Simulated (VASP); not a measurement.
Runs of VASP 6.6.1 on KMnF3. The structure is cubic, space group Pm-3m (No. 221). Conventional cell: a = 4.189 Å, b = 4.189 Å, c = 4.189 Å, α = 90.00°, β = 90.00°, γ = 90.00°. Mn (site symmetry m-3m) is surrounded by 6 F at 2.09 Å. K (site symmetry m-3m) is surrounded by 12 F at 2.96 Å. F (site symmetry 4/mmm) has 2 Mn at 2.09 Å as nearest neighbours. 

| task | level | U | fixed moment (μB) | cell | smearing | LDAUTYPE | hund's J | other keys | pressure (GPa) | moment (μB) |
| --- | --- | --- | --- | --- | --- | --- | --- | --- | --- | --- |
| band structure | revPBE+D4+U | Mn d U = 4 eV | - | atoms moved at random, drawn with an rms of 0.15 Å | fermi-dirac 0.02 eV | - | - | - | - | 5.00 |
| single point | revPBE+D2+U | Mn d U = 5.3 eV | - | as given | tetrahedron | - | - | ALGO = VeryFast; ISMEAR = -5; SIGMA = 0.2 | 1.7 | 5.00 |
| band structure | SCAN+U | Mn d U = 2 eV, J = 0.5 eV | 4 | as given | fermi-dirac 0.05 eV | 2 | 0.5 | - | (a) | 4.00 |
| band structure | revPBE+D3(BJ)+U | Mn d U = 6 eV, J = 1.0 eV | - | as given | gaussian 0.05 eV | 2 | 1 | PREC = High | - | 5.00 |

Alike in all rows: potentials or basis VASP PAW PBE potentials, release 64 (Mn_pv, K_sv, F); spin collinear, ferromagnetic start; k mesh 6 × 6 × 6; cutoff (eV) 520.

**Question.** Estimate the missing entries.

**Answer.** (a) -4.6.

Caveats: the PAW data sets were made with another functional, which shifts forces and pressure a little; a cell with one magnetic atom can't hold antiferromagnetic order, which such compounds often take; pairwise dispersion overbinds metals, which lowers pressure and volume (some runs); the total moment is fixed, so each spin has its own Fermi level (some runs).

Runs at the PBE level aren't shown here.

Wall time of the runs with 5 atoms in the input: revPBE+D3(BJ)+U band structure, 73 s; revPBE+D2+U single point, 1.8 min; SCAN+U band structure, 4.8 min; revPBE+D4+U band structure, 6.8 min. They ran on one MPI rank of Intel Xeon 6975P-C (Granite Rapids). This isn't a like-for-like benchmark. The hosts were shared with other jobs.
